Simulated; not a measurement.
A plane-wave DFT run (scalar-relativistic PAW potentials unless the input names others): input and command.

```yaml
crystal:
  lattice:
    - [5.0891507616, 0.0, 0.0]
    - [0.0, 10.4798201472, 0.0]
    - [0.0, 0.0, 2.9046832212]
  atoms:
    - { symbol: Al, position: [0.4317423466, 0.3295573566, 0.5] }
    - { symbol: Al, position: [0.5682576534, 0.6704426434, 0.5] }
    - { symbol: Al, position: [0.9317423466, 0.1704426434, 0.0] }
    - { symbol: Al, position: [0.0682576534, 0.8295573566, 0.0] }
    - { symbol: O, position: [0.7545470293, 0.2269610254, 0.5] }
    - { symbol: O, position: [0.0, 0.0, 0.0] }
    - { symbol: O, position: [0.7454529707, 0.7269610254, 0.0] }
    - { symbol: O, position: [0.2545470293, 0.2730389746, 0.0] }
    - { symbol: O, position: [0.2454529707, 0.7730389746, 0.5] }
    - { symbol: O, position: [0.5, 0.5, 0.5] }
basis:
  ecutwfc: 420
kpoints:
  mp_grid: { grid: [6, 4, 8] }
  KSPACING: 60
hamiltonian:
  xc: pbe
scf:
  occupations: { method: gaussian, width: 0.05 }
  max_iter: 50
output:
  forces: true
  eigenvalues: true
  stress: true
```

```bash
dft run input.yaml --threads 2 --pin off --max-ram 5120MiB --backend cpu --events-out ev --progress --plain --runs-dir out
```

**Question.** Will this input run?

**Answer.** The program refuses it, because of a keyword of another program (kpoints.KSPACING: not typed → 60). Without that key it is accepted.

Abridged log:
```
Error: YAML parse error: error: line 21 column 3: unknown field `KSPACING`, expected one of mp_grid, list, band_path, initial_grid, further_shifts
  --> <input>:21:3
   |
19 | kpoints:
20 |   mp_grid: { grid: [6, 4, 8] }
21 |   KSPACING: 60
   |   ^ unknown field `KSPACING`, expected one of mp_grid, list, band_path, initial_grid, further_shifts
22 | hamiltonian:
23 |   xc: pbe
   |
```